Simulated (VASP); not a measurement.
# CoTe2 (P-3m1) in VASP: equation of state, part 2 of 2

VASP 6.6.1. Earlier steps stand in the parts before.

### Step 3. Equation of state, PBE, collinear spin, ferromagnetic start, 22.02 Å³/atom (volume scaled by 0.96)

Contents of INCAR:

```
SYSTEM = CoTe2
  ALGO = Normal
  EDIFF = 1E-7
  ENCUT = 520
  GGA = PE
  ISIF = 2
  ISMEAR = -1
  ISPIN = 2
  LASPH = .True.
  LCHARG = .False.
  LMAXMIX = 4
  LORBIT = 11
  LREAL = .False.
  LWAVE = .False.
  MAGMOM = 0 0 2
  NBANDS = 22
  NELM = 150
  PREC = Accurate
  SIGMA = 0.05
```

Contents of KPOINTS:

```
k-points
0
Gamma
  8 8 5
  0 0 0
```

Contents of POSCAR:

```
CoTe2
1.0
    3.7065801867      0.0000000000      0.0000000000
   -1.8532900933      3.2099926028      0.0000000000
    0.0000000000      0.0000000000      5.5516970825
Te Co
2 1
Direct
    0.3333333333      0.6666666667      0.2353795700
    0.6666666667      0.3333333333      0.7646204300
    0.0000000000      0.0000000000      0.0000000000
```

Potentials or basis: VASP PAW PBE potentials, release 64 (Te, Co).

The run is started by

```
$ cat potpaw_PBE.64/Te/POTCAR potpaw_PBE.64/Co/POTCAR > POTCAR
$ mpirun -np 1 vasp_std > vasp.out
```

It took 4 min on 1 thread of AMD EPYC 7R43 (Zen 3), shared host; peak memory 0.23 GiB.

The run converged. Its results:

```
Free energy                                           : -13.8850 eV
Pressure                                              : 4.9 GPa
Largest force                                         : 0.437 eV/Å
Band gap on the k mesh                                : none (metal or under the smearing width)
Net moment                                            : 0.00 μB per cell
Valence electrons inside the program's atomic spheres : Te 3.37; Co 8.47
```

Caveat: the starting moments collapsed, and a magnetic state may lie lower; this functional lacks dispersion, which binds the layers, so the pressure and a relaxed spacing across them are unreliable.

### Step 4. Equation of state, PBE, collinear spin, ferromagnetic start, 22.48 Å³/atom (volume scaled by 0.98)

Contents of INCAR:

```
SYSTEM = CoTe2
PREC = Accurate ; ENCUT = 520
EDIFF = 1E-7 ; ISMEAR = -1
SIGMA = 0.05 ; LREAL = .FALSE.
LASPH = .TRUE. ; NELM = 150
ALGO = Normal ; ISIF = 2
LWAVE = .FALSE. ; LCHARG = .FALSE.
ISPIN = 2 ; MAGMOM = 0 0 2
LORBIT = 11 ; LMAXMIX = 4
GGA = PE ; NBANDS = 22
```

Contents of KPOINTS:

```
Automatic mesh
0
G
  8 8 5
  0 0 0
```

Contents of POSCAR:

```
CoTe2
1.0
    3.7321436165      0.0000000000      0.0000000000
   -1.8660718082      3.2321311824      0.0000000000
    0.0000000000      0.0000000000      5.5899858585
Te Co
2 1
Direct
    0.3333333333      0.6666666667      0.2353795700
    0.6666666667      0.3333333333      0.7646204300
    0.0000000000      0.0000000000      0.0000000000
```

Potentials or basis: VASP PAW PBE potentials, release 64 (Te, Co).

The run is started by

```
$ cat potpaw_PBE.64/Te/POTCAR potpaw_PBE.64/Co/POTCAR > POTCAR
$ mpirun -np 1 vasp_std > vasp.out
```

OUTCAR:

```text
SYSTEM = CoTe2
   PREC = Accurate
   ENCUT = 520
   EDIFF = 1E-7
   ISMEAR = -1
   LREAL = .FALSE.
   LASPH = .TRUE.
   NELM = 150
   ISIF = 2
   ISPIN = 2
   LORBIT = 11
   GGA = PE

 Found     40 irreducible k-points:

 Following reciprocal coordinates:
            Coordinates               Weight
  0.000000  0.000000  0.000000      1.000000
  0.125000 -0.000000  0.000000      6.000000
  0.250000 -0.000000  0.000000      6.000000
  0.375000  0.000000  0.000000      6.000000
  0.500000 -0.000000  0.000000      3.000000
[... 396 lines left out ...]
  energy-cutoff  :      520.00
  volume of cell :       67.43
      direct lattice vectors                 reciprocal lattice vectors
     3.732143617  0.000000000  0.000000000     0.267942529  0.154696691  0.000000000
    -1.866071808  3.232131182  0.000000000     0.000000000  0.309393383  0.000000000
     0.000000000  0.000000000  5.589985859     0.000000000  0.000000000  0.178891329

 POSITION                                       TOTAL-FORCE (eV/Angst)
 -----------------------------------------------------------------------------------
     -0.00000      2.15475      1.31577        -0.000000      0.000000      0.248431
      1.86607      1.07738      4.27422         0.000000     -0.000000     -0.248431
      0.00000      0.00000      0.00000         0.000000      0.000000     -0.000000
 -----------------------------------------------------------------------------------
    total drift:                               -0.000000     -0.000000     -0.000000

  FREE ENERGIE OF THE ION-ELECTRON SYSTEM (eV)
  ---------------------------------------------------
  free  energy   TOTEN  =       -13.9181561532 eV

  energy  without entropy=      -13.9064667676  energy(sigma->0) =      -13.91231146

 total charge

# of ion       s       p       d       tot
------------------------------------------
    1        1.392   1.899   0.069   3.359
    2        1.392   1.899   0.069   3.359
    3        0.431   0.507   7.484   8.422
--------------------------------------------------
tot          3.214   4.304   7.622  15.140

 magnetization (x)

# of ion       s       p       d       tot
------------------------------------------
    1       -0.000  -0.000  -0.000  -0.000
    2       -0.000  -0.000  -0.000  -0.000
    3        0.000   0.000   0.000   0.000
--------------------------------------------------
tot          0.000  -0.000   0.000   0.000
```

OSZICAR:

```text
N       E                     dE             d eps       ncg     rms          rms(c)
DAV:   1     0.111747132492E+03    0.11175E+03   -0.78865E+03  3520   0.833E+02
DAV:   2    -0.608458877191E+01   -0.11783E+03   -0.10986E+03  3796   0.193E+02
DAV:   3    -0.141838396153E+02   -0.80993E+01   -0.79418E+01  4406   0.566E+01
DAV:   4    -0.143749857240E+02   -0.19115E+00   -0.19087E+00  4402   0.847E+00
[... 11 lines left out ...]
DAV:  16    -0.139181557400E+02   -0.46619E-06   -0.41989E-06  4620   0.164E-02    0.672E-03
DAV:  17    -0.139181559947E+02   -0.25471E-06   -0.37702E-07  4172   0.495E-03    0.327E-03
DAV:  18    -0.139181561589E+02   -0.16419E-06   -0.13417E-07  3134   0.378E-03    0.730E-04
DAV:  19    -0.139181561532E+02    0.57044E-08   -0.35422E-08  2528   0.146E-03
   1 F= -.13918156E+02 E0= -.13912311E+02  d E =-.116894E-01  mag=    -0.0000
```

Run time: 3.5 min. Hardware: 1 thread of AMD EPYC 7R43 (Zen 3), shared host; peak memory 0.22 GiB.

What came out:

| Property | Result |
| --- | --- |
| Free energy | -13.9182 eV |
| Pressure | 2.9 GPa |
| Largest force | 0.248 eV/Å |
| Band gap on the k mesh | none (metal or under the smearing width) |
| Net moment | 0.00 μB per cell |
| Valence electrons inside the program's atomic spheres | Te 3.36; Co 8.42 |

Caveat: the starting moments collapsed, and a magnetic state may lie lower; this functional lacks dispersion, which binds the layers, so the pressure and a relaxed spacing across them are unreliable.

### Step 5. Equation of state, PBE, collinear spin, ferromagnetic start, 23.39 Å³/atom (volume scaled by 1.02)

Contents of INCAR:

```
ALGO = Normal
EDIFF = 1E-7
ENCUT = 520
GGA = PE
ISIF = 2
ISMEAR = -1
ISPIN = 2
LASPH = True
LCHARG = False
LMAXMIX = 4
LORBIT = 11
LREAL = False
LWAVE = False
MAGMOM = 0 0 2
NBANDS = 22
NELM = 150
PREC = Accurate
SIGMA = 0.05
```

Contents of KPOINTS:

```
k-points
0
Gamma
  8 8 5
```

Contents of POSCAR:

```
CoTe2
1.0
    3.7822454825      0.0000000000      0.0000000000
   -1.8911227412      3.2755206711      0.0000000000
    0.0000000000      0.0000000000      5.6650281803
Te Co
2 1
Direct
    0.3333333333      0.6666666667      0.2353795700
    0.6666666667      0.3333333333      0.7646204300
    0.0000000000      0.0000000000      0.0000000000
```

The run is started by

```
$ cat potpaw_PBE.64/Te/POTCAR potpaw_PBE.64/Co/POTCAR > POTCAR
$ mpirun -np 1 vasp_std > vasp.out
```

Run time: 3.1 min. Hardware: 1 thread of AMD EPYC 7R43 (Zen 3), shared host; peak memory 0.23 GiB.

It converged, with:

```yaml
Free_energy: -13.9364 eV
Pressure: -0.6 GPa
Largest_force: 0.083 eV/Å
Band_gap_on_the_k_mesh: none (metal or under the smearing width)
Net_moment: 0.00 μB per cell
Valence_electrons_inside_the_program's_atomic_spheres: Te 3.34; Co 8.33
```

Caveat: the starting moments collapsed, and a magnetic state may lie lower; this functional lacks dispersion, which binds the layers, so the pressure and a relaxed spacing across them are unreliable.

### Step 6. Equation of state, PBE, collinear spin, ferromagnetic start, 23.85 Å³/atom (volume scaled by 1.04)

Contents of INCAR:

```
ALGO     = Normal         # electronic algorithm
EDIFF    = 1E-7           # SCF threshold, eV
ENCUT    = 520            # plane-wave cutoff, eV
GGA      = PE             # functional
ISIF     = 2              # what is computed and relaxed
ISMEAR   = -1             # smearing method
ISPIN    = 2              # spin polarisation
LASPH    = T              # aspherical terms in the spheres
LCHARG   = F              # write CHGCAR
LMAXMIX  = 4              # l up to which the mixer works
LORBIT   = 11             # projections on sites
LREAL    = F              # projectors in reciprocal space
LWAVE    = F              # write WAVECAR
MAGMOM   = 0 0 2          # initial moments
NBANDS   = 22             # bands
NELM     = 120            # most SCF steps
PREC     = Accurate       # precision mode
SIGMA    = 0.05           # smearing width, eV
```

KPOINTS is that of step 5.

Contents of POSCAR:

```
CoTe2
1.0
    3.8068062063      0.0000000000      0.0000000000
   -1.9034031031      3.2967908818      0.0000000000
    0.0000000000      0.0000000000      5.7018151083
Te Co
2 1
Direct
    0.3333333333      0.6666666667      0.2353795700
    0.6666666667      0.3333333333      0.7646204300
    0.0000000000      0.0000000000      0.0000000000
```

Potentials or basis: VASP PAW PBE potentials, release 64 (Te, Co).

The run is started by

```
$ cat potpaw_PBE.64/Te/POTCAR potpaw_PBE.64/Co/POTCAR > POTCAR
$ mpirun -np 1 vasp_std > vasp.out
```

It took 3.1 min on 1 thread of AMD EPYC 7R43 (Zen 3), shared host; peak memory 0.23 GiB.

It converged, with:

| Item | Value |
| --- | --- |
| Free energy | -13.9249 eV |
| Pressure | -2.0 GPa |
| Largest force | 0.229 eV/Å |
| Band gap on the k mesh | none (metal or under the smearing width) |
| Net moment | 0.00 μB per cell |
| Valence electrons inside the program's atomic spheres | Te 3.33; Co 8.29 |

Caveat: the starting moments collapsed, and a magnetic state may lie lower; this functional lacks dispersion, which binds the layers, so the pressure and a relaxed spacing across them are unreliable.

### Step 7. Equation of state, PBE, collinear spin, ferromagnetic start, 24.31 Å³/atom (volume scaled by 1.06)

Contents of INCAR:

```
PREC = Accurate
ENCUT = 520
EDIFF = 1E-7
ISMEAR = -1
SIGMA = 0.05
LREAL = F
LASPH = T
NELM = 120
ALGO = Normal
ISIF = 2
LWAVE = F
LCHARG = F
ISPIN = 2
MAGMOM = 0 0 2
LORBIT = 11
LMAXMIX = 4
GGA = PE
NBANDS = 22
```

Contents of KPOINTS:

```
Automatic mesh
0
Gamma
  8 8 5
```

Contents of POSCAR:

```
CoTe2
1.0
    3.8310540333      0.0000000000      0.0000000000
   -1.9155270166      3.3177901160      0.0000000000
    0.0000000000      0.0000000000      5.7381333812
Te Co
2 1
Direct
    0.3333333333      0.6666666667      0.2353795700
    0.6666666667      0.3333333333      0.7646204300
    0.0000000000      0.0000000000      0.0000000000
```

The run is started by

```
$ cat potpaw_PBE.64/Te/POTCAR potpaw_PBE.64/Co/POTCAR > POTCAR
$ mpirun -np 1 vasp_std > vasp.out
```

Wall time 4.8 min (1 thread of AMD EPYC 7R43 (Zen 3), shared host); peak memory 0.25 GiB.

It converged, with:

```
Free energy                                           : -13.9017 eV
Pressure                                              : -3.3 GPa
Largest force                                         : 0.362 eV/Å
Band gap on the k mesh                                : none (metal or under the smearing width)
Net moment                                            : 0.00 μB per cell
Valence electrons inside the program's atomic spheres : Te 3.32; Co 8.26
```

Caveat: the starting moments collapsed, and a magnetic state may lie lower; this functional lacks dispersion, which binds the layers, so the pressure and a relaxed spacing across them are unreliable.

### Step 8. Equation of state, PBE, collinear spin, ferromagnetic start

No new run: the results of the series are fitted here.

What came out:

```yaml
Equilibrium_volume: 23.22 Å³/atom
Bulk_modulus_at_fixed_shape_and_positions: 81 GPa
Pressure_derivative_of_the_bulk_modulus: 4.8
```

Energy against volume, from the lowest point:
```csv
volume (Å³/atom),energy (meV/atom)
21.559,34.37
22.018,17.12
22.477,6.08
22.936,0.57
23.394,0.00
23.853,3.83
24.312,11.58
```

Caveat: the cell was scaled at fixed shape and fractional positions, which overstates the stiffness of a crystal with free parameters, most of all of layers and chains; this functional lacks dispersion, which binds the layers, so the pressure and a relaxed spacing across them are unreliable. Spin-orbit coupling is left out, which matters for the levels of Te.
